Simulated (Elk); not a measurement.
Files that Elk wrote for HoHg, in atomic units. The calculation used DFT, PBE, all-electron APW+lo, Dirac cores, scalar-relativistic bands (Elk 11.2.3 with local patches).

```
CELL_PARAMETERS angstrom
3.67616 0.00000 0.00000
0.00000 3.67616 0.00000
0.00000 0.00000 3.67616
ATOMIC_POSITIONS crystal
Ho 0.50000 0.50000 0.50000
Hg 0.00000 0.00000 0.00000
```

Structure from Materials Project entry mp-1092 (possibly hypothetical), not relaxed further.

Sampling and basis: a Γ-centred 9×9×9 k mesh, Fermi–Dirac smearing of 0.0272 eV, R·Kmax = 8 on the mean sphere radius, lmax = 10, spin-polarised from start moments Ho1 up, ending with a cell moment of 3.46 μB; no run of a second program bears this one out, and levels, gaps and moments can depend on Elk's basis and start.

Semilocal functionals without a Hubbard term describe localised f shells poorly; where the shell is localised, the real material differs.

EVALCORE.OUT

```
Species :    1 (Ho), atom :    1
 n =  1, l =  0, k =  1 :   -2036.950825    
 n =  2, l =  0, k =  1 :   -340.2482792    
 n =  2, l =  1, k =  1 :   -323.7940179    
 n =  2, l =  1, k =  2 :   -292.3004647    
 n =  3, l =  0, k =  1 :   -75.74635849    
 n =  3, l =  1, k =  1 :   -68.55432161    
 n =  3, l =  1, k =  2 :   -61.97618379    
 n =  3, l =  2, k =  2 :   -49.65876196    
 n =  3, l =  2, k =  3 :   -48.22177918    
 n =  4, l =  0, k =  1 :   -14.69807367    
 n =  4, l =  1, k =  1 :   -11.84245684    
 n =  4, l =  1, k =  2 :   -10.36507815    
 n =  4, l =  2, k =  2 :   -5.666454773    
 n =  4, l =  2, k =  3 :   -5.397999003    
Species :    2 (Hg), atom :    1
 n =  1, l =  0, k =  1 :   -3051.667390    
 n =  2, l =  0, k =  1 :   -540.1244645    
 n =  2, l =  1, k =  1 :   -518.1093865    
 n =  2, l =  1, k =  2 :   -446.5160743    
 n =  3, l =  0, k =  1 :   -127.8983996    
 n =  3, l =  1, k =  1 :   -118.0050716    
 n =  3, l =  1, k =  2 :   -102.1459588    
 n =  3, l =  2, k =  2 :   -85.81060912    
 n =  3, l =  2, k =  3 :   -82.41326933    
 n =  4, l =  0, k =  1 :   -27.85260883    
 n =  4, l =  1, k =  1 :   -23.61395304    
 n =  4, l =  1, k =  2 :   -19.78449200    
 n =  4, l =  2, k =  2 :   -12.86883647    
 n =  4, l =  2, k =  3 :   -12.15496523    
 n =  4, l =  3, k =  3 :   -3.255875770    
 n =  4, l =  3, k =  4 :   -3.101671943    
 n =  5, l =  0, k =  1 :   -3.978522845
```

LSJ.OUT

```
Expectation values are computed only over the muffin-tin
Species : 1 (Ho)
 atom : 1
  L :  -0.3210247784E-17  0.9848041369E-17 -0.6663938539E-15
  S :    0.000000000       0.000000000       1.711359216    
  J :  -0.3210247784E-17  0.9848041369E-17   1.711359216    
Species : 2 (Hg)
 atom : 1
  L :   0.9745572275E-19 -0.2878674722E-19 -0.4438198534E-15
  S :    0.000000000       0.000000000     -0.9747859457E-03
  J :   0.9745572275E-19 -0.2878674722E-19 -0.9747859457E-03
```

LINENGY.OUT

```
Species : 1 (Ho), atom : 1
 APW functions :
  l = 0, energy derivative = 0 :   0.1500000000    
  l = 1, energy derivative = 0 :   0.1500000000    
  l = 2, energy derivative = 0 :   0.1500000000    
  l = 3, energy derivative = 0 :   0.1500000000    
  l = 4, energy derivative = 0 :   0.1500000000    
  l = 5, energy derivative = 0 :   0.1500000000    
  l = 6, energy derivative = 0 :   0.1500000000    
  l = 7, energy derivative = 0 :   0.1500000000    
  l = 8, energy derivative = 0 :   0.1500000000    
  l = 9, energy derivative = 0 :   0.1500000000    
  l = 10, energy derivative = 0 :   0.1500000000    
 local-orbital functions :
  l.o. = 1, l = 0, energy derivative = 0 :   0.1500000000    
  l.o. = 1, l = 0, energy derivative = 1 :   0.1500000000    
  l.o. = 2, l = 1, energy derivative = 0 :   0.1500000000    
  l.o. = 2, l = 1, energy derivative = 1 :   0.1500000000    
  l.o. = 3, l = 2, energy derivative = 0 :   0.1500000000    
  l.o. = 3, l = 2, energy derivative = 1 :   0.1500000000    
  l.o. = 4, l = 3, energy derivative = 0 :   0.1500000000    
  l.o. = 4, l = 3, energy derivative = 1 :   0.1500000000    
  l.o. = 5, l = 3, energy derivative = 0 :   0.1500000000    
  l.o. = 5, l = 3, energy derivative = 0 :   0.2353249728    
  l.o. = 6, l = 0, energy derivative = 0 :   0.1500000000    
  l.o. = 6, l = 0, energy derivative = 0 :   -1.465347963    
  l.o. = 7, l = 1, energy derivative = 0 :   0.1500000000    
  l.o. = 7, l = 1, energy derivative = 0 :  -0.5476924532    
  l.o. = 8, l = 3, energy derivative = 0 :   0.1500000000    
  l.o. = 8, l = 3, energy derivative = 1 :   0.1500000000    
  l.o. = 8, l = 3, energy derivative = 2 :   0.1500000000    
Species : 2 (Hg), atom : 1
 APW functions :
  l = 0, energy derivative = 0 :   0.1500000000    
  l = 1, energy derivative = 0 :   0.1500000000    
  l = 2, energy derivative = 0 :   0.1500000000    
  l = 3, energy derivative = 0 :   0.1500000000    
  l = 4, energy derivative = 0 :   0.1500000000    
  l = 5, energy derivative = 0 :   0.1500000000    
  l = 6, energy derivative = 0 :   0.1500000000    
  l = 7, energy derivative = 0 :   0.1500000000    
  l = 8, energy derivative = 0 :   0.1500000000    
  l = 9, energy derivative = 0 :   0.1500000000    
  l = 10, energy derivative = 0 :   0.1500000000    
 local-orbital functions :
  l.o. = 1, l = 0, energy derivative = 0 :   0.1500000000    
  l.o. = 1, l = 0, energy derivative = 1 :   0.1500000000    
  l.o. = 2, l = 1, energy derivative = 0 :   0.1500000000    
  l.o. = 2, l = 1, energy derivative = 1 :   0.1500000000    
  l.o. = 3, l = 2, energy derivative = 0 :   0.1500000000    
  l.o. = 3, l = 2, energy derivative = 1 :   0.1500000000    
  l.o. = 4, l = 1, energy derivative = 0 :   0.1500000000    
  l.o. = 4, l = 1, energy derivative = 0 :   -2.079034010    
  l.o. = 5, l = 2, energy derivative = 0 :   0.1500000000    
  l.o. = 5, l = 2, energy derivative = 0 :   0.1716567765E-01
```

(1) The reference level, the Fermi level, lies at 0.26951 Ha. How far below it, in eV, is the 3d3/2 level of the first atom?

Results:

(1) 1358.6 eV.

Cost: the Elk run behind this (2 atoms in its input) took 5.2 min on one thread (processor not recorded).
